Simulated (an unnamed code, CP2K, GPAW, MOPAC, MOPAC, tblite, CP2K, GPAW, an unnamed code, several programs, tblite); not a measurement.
# MoSe2: cheap methods against density-functional theory

Aim: run MoSe2 through methods of unlike cost and see what each gets.

Computed with MOPAC, tblite, CP2K, GPAW, the unnamed code (versions at each run) (no spin polarisation, static lattice; gaps from single points on the cell relaxed beforehand with r²SCAN+rVV10, unless a step's input says otherwise).

### Step 1. Starting point

It takes space group R3m (No. 160, trigonal). The conventional cell has a = 3.308 Å, b = 3.308 Å, c = 19.599 Å, α = 90.00°, β = 90.00°, γ = 120.00°. Around Mo (site symmetry 3m) lie 6 Se at 2.53 Å. Se (site symmetry 3m) is surrounded by 3 Mo at 2.53 Å.

As a file:

```cif
data_structure
_symmetry_space_group_name_H-M 'R3m:H'
_symmetry_Int_Tables_number 160
_cell_length_a 3.3083
_cell_length_b 3.3083
_cell_length_c 19.5995
_cell_angle_alpha 90.000
_cell_angle_beta 90.000
_cell_angle_gamma 120.000
_cell_volume 185.78
loop_
_atom_site_label
_atom_site_type_symbol
_atom_site_symmetry_multiplicity
_atom_site_Wyckoff_symbol
_atom_site_fract_x
_atom_site_fract_y
_atom_site_fract_z
_atom_site_occupancy
Mo1 Mo 3 a 0.00000 0.00000 0.33320 1
Se1 Se 3 a 0.33333 0.66667 0.24875 1
Se2 Se 3 a 0.66667 0.33333 0.08438 1
```

The structure type (database structure) is imposed and need not be the compound's stable one.

### Step 2. GFN1-xTB (tight binding, tblite 0.8.0)

The input, run.py:

```python
import json
from ase import Atoms
from ase.build import make_supercell
from ase.units import Bohr, GPa, Hartree
from tblite.interface import Calculator

atoms = Atoms(['Mo', 'Se', 'Se'],
              cell=[[1.654156, 0.955027, 6.533155], [-1.654156, 0.955027, 6.533155], [0.0, -1.910055, 6.533155]],
              scaled_positions=[[0.6668, 0.6668, 0.6668], [0.417918, 0.417918, 0.417918], [0.248949, 0.248949, 0.248949]],
              pbc=True)
cluster = make_supercell(atoms, [[0, 3, -3], [3, -3, 0], [-1, -1, -1]])
calc = Calculator('GFN1-xTB', cluster.numbers, cluster.positions / Bohr, lattice=cluster.cell[:] / Bohr, periodic=cluster.pbc)
calc.set('temperature', 0.02 / Hartree)
calc.set('max-iter', 150)
res = calc.singlepoint()
levels = res.get('orbital-energies') * Hartree
nv = round(res.get('orbital-occupations').sum() / 2)
cells = len(cluster) // len(atoms)
out = {'energy_per_cell': res.get('energy') * Hartree / cells, 'homo': levels[nv - 1], 'lumo': levels[nv],
       'stress': (-res.get('virial') * Hartree / cluster.get_volume() / GPa).tolist(), 'charges': res.get('charges')[:len(atoms)].tolist(), 'electrons': 2 * nv / cells}
json.dump(out, open('results.json', 'w'))
for key, value in out.items():
    print(key, value)
```

The run is started by

```
$ python run.py
```

The program printed:

```text
------------------------------------------------------------
  cycle        total energy    energy error   density error
------------------------------------------------------------
      1     -239.8469602576  -2.3946662E+02   6.3109860E-01
      2     -236.6061032149   3.2408570E+00   5.8874223E-01
      3     -239.5208650535  -2.9147618E+00   3.6397866E-01
      4     -240.8998696448  -1.3790046E+00   8.4182017E-02
      5     -240.9868939978  -8.7024353E-02   4.2634963E-03
      6     -240.9873452693  -4.5127156E-04   1.5862459E-03
      7     -240.9874422714  -9.7002102E-05   3.7053349E-04
      8     -240.9874496405  -7.3691029E-06   2.0843768E-04
      9     -240.9874523122  -2.6716594E-06   1.1899561E-04
     10     -240.9874524419  -1.2970972E-07   1.2043467E-04
     11     -240.9874526516  -2.0970316E-07   9.9791162E-06
------------------------------------------------------------

energy_per_cell -242.87417041230114
homo -6.391445077978542
lumo -5.052378365635804
stress [[5.6224135456711455, -0.00044223133330795265, -1.3131136199266137e-06], [-0.0004422313333076221, 5.6219135908766384, 3.902778470750318e-06], [-1.3131136199040098e-06, 3.902778470817736e-06, 3.8588202352459082]]
charges [0.1569374401088538, -0.0784520892841426, -0.07848076302006594]
electrons 18.0
```

Gap 1.34 eV; pressure 5.0 GPa. The 81 atoms of the cluster fold only a few k-points onto the zone centre, so gap and energy may not be converged in the cluster's size.

Further single points at scaled volumes (the reference cell, shape and fractional coordinates held; logs not shown):

```
volume (Å³/atom)  energy (meV/atom, from the lowest)
           18.16                               212.2
           19.40                                83.2
           20.64                                19.1
           21.88                                 0.0
           23.12                                13.1
```

A third-order Birch-Murnaghan fit gives V₀ = 21.92 Å³ an atom and B₀ = 71 GPa, with shape and fractional coordinates held. In a layered crystal such scaling stretches the stiff bonds within the layers too, so it hides the weak binding between them.

### Step 3. GFN2-xTB (tight binding, tblite 0.8.0)

The input, run.py:

```python
import json
from ase import Atoms
from ase.build import make_supercell
from ase.units import Bohr, GPa, Hartree
from tblite.interface import Calculator

atoms = Atoms(['Mo', 'Se', 'Se'],
              cell=[[1.654156, 0.955027, 6.533155], [-1.654156, 0.955027, 6.533155], [0.0, -1.910055, 6.533155]],
              scaled_positions=[[0.6668, 0.6668, 0.6668], [0.417918, 0.417918, 0.417918], [0.248949, 0.248949, 0.248949]],
              pbc=True)
cluster = make_supercell(atoms, [[0, 3, -3], [3, -3, 0], [-1, -1, -1]])
calc = Calculator('GFN2-xTB', cluster.numbers, cluster.positions / Bohr, lattice=cluster.cell[:] / Bohr, periodic=cluster.pbc)
calc.set('temperature', 0.02 / Hartree)
calc.set('max-iter', 150)
res = calc.singlepoint()
levels = res.get('orbital-energies') * Hartree
nv = round(res.get('orbital-occupations').sum() / 2)
cells = len(cluster) // len(atoms)
out = {'energy_per_cell': res.get('energy') * Hartree / cells, 'homo': levels[nv - 1], 'lumo': levels[nv],
       'stress': (-res.get('virial') * Hartree / cluster.get_volume() / GPa).tolist(), 'charges': res.get('charges')[:len(atoms)].tolist(), 'electrons': 2 * nv / cells}
json.dump(out, open('results.json', 'w'))
for key, value in out.items():
    print(key, value)
```

The run is started by

```
$ python run.py
```

The program printed:

```text
------------------------------------------------------------
  cycle        total energy    energy error   density error
------------------------------------------------------------
      1     -216.9158431805  -2.1766837E+02   4.2200199E-01
      2     -147.9797884337   6.8936055E+01   1.1124257E+00
      3     -227.8638665905  -7.9884078E+01   4.9447011E-01
      4     -226.6449421651   1.2189244E+00   3.9391742E-01
      5     -232.3194681086  -5.6745259E+00   1.7077522E-01
      6     -232.8054967047  -4.8602860E-01   5.8447277E-02
      7     -232.7906874344   1.4809270E-02   5.7838107E-02
      8     -232.8774684943  -8.6781060E-02   1.7037538E-02
      9     -232.8846177807  -7.1492864E-03   9.9103605E-03
     10     -232.8865874647  -1.9696840E-03   5.0986952E-03
     11     -232.8872317033  -6.4423859E-04   3.3273646E-03
     12     -232.8875306569  -2.9895355E-04   1.3667614E-03
     13     -232.8875460697  -1.5412888E-05   7.1056262E-04
     14     -232.8875466052  -5.3542576E-07   6.9647148E-04
     15     -232.8875391317   7.4734693E-06   7.9245856E-04
     16     -232.8875186613   2.0470358E-05   5.6851194E-04
     17     -232.8875298219  -1.1160599E-05   2.9373929E-04
     18     -232.8875301243  -3.0239352E-07   1.8638777E-04
     19     -232.8875296734   4.5089513E-07   1.4618310E-04
     20     -232.8875297472  -7.3797452E-08   1.7487888E-04
     21     -232.8875300518  -3.0451929E-07   1.3982265E-04
     22     -232.8875305307  -4.7899067E-07   3.9739992E-05
     23     -232.8875305510  -2.0270988E-08   2.9539363E-05
     24     -232.8875305495   1.5361081E-09   3.0266122E-05
     25     -232.8875305412   8.2340534E-09   3.3801378E-05
     26     -232.8875305623  -2.1089903E-08   2.4426858E-05
     27     -232.8875305769  -1.4525540E-08   7.0098639E-06
------------------------------------------------------------

energy_per_cell -234.71083314031705
homo -8.45555633217956
lumo -7.187558865958014
stress [[0.9703064066113058, -6.272018519060676e-05, -4.559379206568985e-07], [-6.272018519037075e-05, 0.9702489485421363, 2.5479771401122523e-06], [-4.5593792072476503e-07, 2.5479771401360446e-06, 1.1972142755389346]]
charges [-0.06993072290485625, 0.03540324889975588, 0.03453592684595931]
electrons 18.0
```

Gap 1.27 eV; pressure 1.0 GPa. The 81 atoms of the cluster fold only a few k-points onto the zone centre, so gap and energy may not be converged in the cluster's size.

Further single points at scaled volumes (the reference cell, shape and fractional coordinates held; logs not shown):

```csv
volume (Å³/atom),"energy (meV/atom, from the lowest)"
18.16,115.1
19.40,29.6
20.64,0.0
21.88,4.8
23.12,37.2
```

A third-order Birch-Murnaghan fit gives V₀ = 21.00 Å³ an atom and B₀ = 72 GPa, with shape and fractional coordinates held. In a layered crystal such scaling stretches the stiff bonds within the layers too, so it hides the weak binding between them.

### Step 4. PBE/DZVP (small basis, CP2K 2026.2)

A small atomic basis brings errors of its own in gap and pressure, and the grid adds noise to the pressure.

The input, run.inp:

```
&GLOBAL
 PROJECT run
 RUN_TYPE ENERGY_FORCE
 PRINT_LEVEL LOW
&END GLOBAL
&FORCE_EVAL
 METHOD QS
 STRESS_TENSOR ANALYTICAL
 &DFT
  BASIS_SET_FILE_NAME BASIS_MOLOPT
  POTENTIAL_FILE_NAME GTH_POTENTIALS
  &QS
   EXTRAPOLATION USE_GUESS
  &END QS
  &MGRID
   CUTOFF 350
   REL_CUTOFF 50
  &END MGRID
  &XC
   &XC_FUNCTIONAL PBE
   &END XC_FUNCTIONAL
  &END XC
  &KPOINTS
   SCHEME MONKHORST-PACK 5 5 5
   SYMMETRY F
   FULL_GRID F
  &END KPOINTS
  &SCF
   ADDED_MOS 9
   EPS_SCF 1e-6
   MAX_SCF 80
   &DIAGONALIZATION
   &END DIAGONALIZATION
   &MIXING
    METHOD BROYDEN_MIXING
    ALPHA 0.3
   &END MIXING
   &SMEAR
    METHOD FERMI_DIRAC
    ELECTRONIC_TEMPERATURE [K] 232
   &END SMEAR
   &PRINT
    &ITERATION_INFO
    &END ITERATION_INFO
   &END PRINT
  &END SCF
  &PRINT
   &BAND_STRUCTURE
    FILE_NAME bands.bs
    ADDED_MOS 6
    &KPOINT_SET
     UNITS B_VECTOR
     SPECIAL_POINT 0.00000000 0.00000000 0.00000000
     NPOINTS 0
    &END KPOINT_SET
    &KPOINT_SET
     UNITS B_VECTOR
     SPECIAL_POINT -0.50000000 -0.50000000 -0.50000000
     NPOINTS 0
    &END KPOINT_SET
    &KPOINT_SET
     UNITS B_VECTOR
     SPECIAL_POINT -0.50000000 -0.18091271 -0.81908729
     NPOINTS 0
    &END KPOINT_SET
    &KPOINT_SET
     UNITS B_VECTOR
     SPECIAL_POINT -0.18091271 0.18091271 -0.50000000
     NPOINTS 0
    &END KPOINT_SET
    &KPOINT_SET
     UNITS B_VECTOR
     SPECIAL_POINT 0.00000000 0.00000000 -0.50000000
     NPOINTS 0
    &END KPOINT_SET
    &KPOINT_SET
     UNITS B_VECTOR
     SPECIAL_POINT 0.00000000 0.34045636 -0.34045636
     NPOINTS 0
    &END KPOINT_SET
    &KPOINT_SET
     UNITS B_VECTOR
     SPECIAL_POINT -0.34045636 0.00000000 -0.65954364
     NPOINTS 0
    &END KPOINT_SET
    &KPOINT_SET
     UNITS B_VECTOR
     SPECIAL_POINT -0.50000000 0.00000000 -0.50000000
     NPOINTS 0
    &END KPOINT_SET
    &KPOINT_SET
     UNITS B_VECTOR
     SPECIAL_POINT 0.00000000 0.18750000 -0.18750000
     NPOINTS 0
    &END KPOINT_SET
    &KPOINT_SET
     UNITS B_VECTOR
     SPECIAL_POINT -0.16282144 0.16282144 -0.50000000
     NPOINTS 0
    &END KPOINT_SET
    &KPOINT_SET
     UNITS B_VECTOR
     SPECIAL_POINT 0.25000000 0.00000000 0.00000000
     NPOINTS 0
    &END KPOINT_SET
    &KPOINT_SET
     UNITS B_VECTOR
     SPECIAL_POINT 0.00000000 0.25000000 0.00000000
     NPOINTS 0
    &END KPOINT_SET
    &KPOINT_SET
     UNITS B_VECTOR
     SPECIAL_POINT 0.00000000 0.00000000 0.25000000
     NPOINTS 0
    &END KPOINT_SET
    &KPOINT_SET
     UNITS B_VECTOR
     SPECIAL_POINT 0.25000000 0.25000000 0.00000000
     NPOINTS 0
    &END KPOINT_SET
    &KPOINT_SET
     UNITS B_VECTOR
     SPECIAL_POINT 0.25000000 0.00000000 0.25000000
     NPOINTS 0
    &END KPOINT_SET
    &KPOINT_SET
     UNITS B_VECTOR
     SPECIAL_POINT 0.00000000 0.25000000 0.25000000
     NPOINTS 0
    &END KPOINT_SET
    &KPOINT_SET
     UNITS B_VECTOR
     SPECIAL_POINT 0.25000000 0.25000000 0.25000000
     NPOINTS 0
    &END KPOINT_SET
   &END BAND_STRUCTURE
  &END PRINT
 &END DFT
 &SUBSYS
  &CELL
   A 6.80664582 0.00000000 0.00000000
   B 6.00265756 3.20913220 0.00000000
   C 6.00265756 1.50385396 2.83495198
  &END CELL
  &COORD
   SCALED
   Mo 0.66679971 0.66679971 0.66679971
   Se 0.41791798 0.41791798 0.41791798
   Se 0.24894931 0.24894931 0.24894931
  &END COORD
  &KIND Mo
   BASIS_SET DZVP-MOLOPT-SR-GTH
   POTENTIAL GTH-PBE
  &END KIND
  &KIND Se
   BASIS_SET DZVP-MOLOPT-SR-GTH
   POTENTIAL GTH-PBE
  &END KIND
 &END SUBSYS
 &PRINT
  &STRESS_TENSOR
  &END STRESS_TENSOR
  &FORCES
  &END FORCES
 &END PRINT
&END FORCE_EVAL
```

The run is started by

```
$ cp2k.psmp -i run.inp
```

The program printed, cut to the lines that bear on the results:

```text
[...]
 CP2K| version string:                                       CP2K version 2026.2
[...]
                             - Atoms:                                          3
[...]
                             - Spherical basis functions:                     52
[...]
 Number of electrons:                                                         26
[...]
  *** SCF run converged in    14 steps ***
[...]
  Overlap energy of the core charge distribution:               0.00000000008450
  Self energy of the core charge distribution:               -168.40788937088979
  Core Hamiltonian energy:                                     37.99104697028758
  Hartree energy:                                              55.33804231022111
  Exchange-correlation energy:                                -12.08770968646827
  Electronic entropic energy:                                  -0.00000000000011
  Fermi energy:                                                 0.31234273725405
  Total energy:                                               -87.16650977676498
  Total energy (extrapolated to T->0):                        -87.16650977676493
[...]
 ENERGY| Total FORCE_EVAL ( QS ) energy [hartree]            -87.166509874691542
[...]
```

Run time: 53 s. Hardware: 2 threads of Arm Neoverse V1, shared host; peak memory 0.51 GiB.

Gap 0.91 eV; pressure 3.6 GPa.

Further single points at scaled volumes (the reference cell, shape and fractional coordinates held; logs not shown):

```csv
volume (Å³/atom),"energy (meV/atom, from the lowest)"
18.16,210.9
19.40,62.4
20.64,0.0
21.88,0.0
23.12,45.2
```

A third-order Birch-Murnaghan fit gives V₀ = 21.25 Å³ an atom and B₀ = 117 GPa, with shape and fractional coordinates held. In a layered crystal such scaling stretches the stiff bonds within the layers too, so it hides the weak binding between them.

[end of part 1 of 3]
